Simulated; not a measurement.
CdAg under pressure: fit and missing row

CdAg, Pm-3m, a = 3.310 Å. The structure is a COD entry; whether it is the stable form wasn't checked. The program: PBEsol, PAW, 420 eV, Γ-centred 12×12×12 mesh on 2 atoms, Gaussian smearing 0.10 eV; no spin polarisation. Cell and atoms are relaxed at each pressure, and no other structure is tried, so the rows at high pressure may lie past a change of phase.

```tsv
V (Å³/atom)	P (GPa)
?	90.02
14.039	50.00
15.380	24.94
16.481	11.99
17.465	4.00
17.953	0.97
18.128	0.01
18.340	-1.08
```

Question: Take V0 = 18.128 Å³/atom, count pressures from its P0 = 0.01 GPa, fit the third-order Birch–Murnaghan form to the other rows, and predict the missing volume.

Answer: With the Eulerian strain f = ½[(V0/V)^(2/3) − 1] and y = (P − P0)/[3f(1 + 2f)^(5/2)], the form is the line y = B0 + 1.5 B0 (B0′ − 4) f. Rows (f, y): 0.09290, 117.1; 0.05791, 109.1; 0.03278, 103.9; 0.01258, 99.4; 0.00324, 97.2; -0.00386, 96.0. Means f = 0.03259, y = 103.78; Σ(Δf)² = 0.006869, ΣΔfΔy = 1.502; the slope is their ratio. y = 96.65 + 218.7 f GPa, so B0 = 96.7 GPa and B0′ = 4 + 2 × (218.7)/(3 × 96.65) = 5.51. P = 90.02 GPa is met at f = 0.13261 (y = 125.65), so V = V0 (1 + 2f)^(−3/2) = 12.738 Å³/atom. The run gave 12.740 Å³/atom, so the fit is 0.002 Å³/atom too low, within the rms miss on the fitted rows (0.002 Å³/atom). The form still works here, 78 % of the fitted range beyond its end.

The mesh isn't the same in all rows (12×12×12, 14×14×14).

Time and hardware: 8 of the runs behind this (inputs of 2 atoms) took 4.8 to 16 s of wall time each (median 11 s), on one thread of Arm Neoverse V2 or Intel Xeon Platinum 8488C (Sapphire Rapids). Of these: PBEsol cell relaxation, 16 s. Launch command of the longest: `dft run input.yaml --threads 1 --pin off --max-ram 3072MiB --backend cpu --events-out ev --progress --plain --runs-dir out`. The hosts were shared, and the program was a development build.
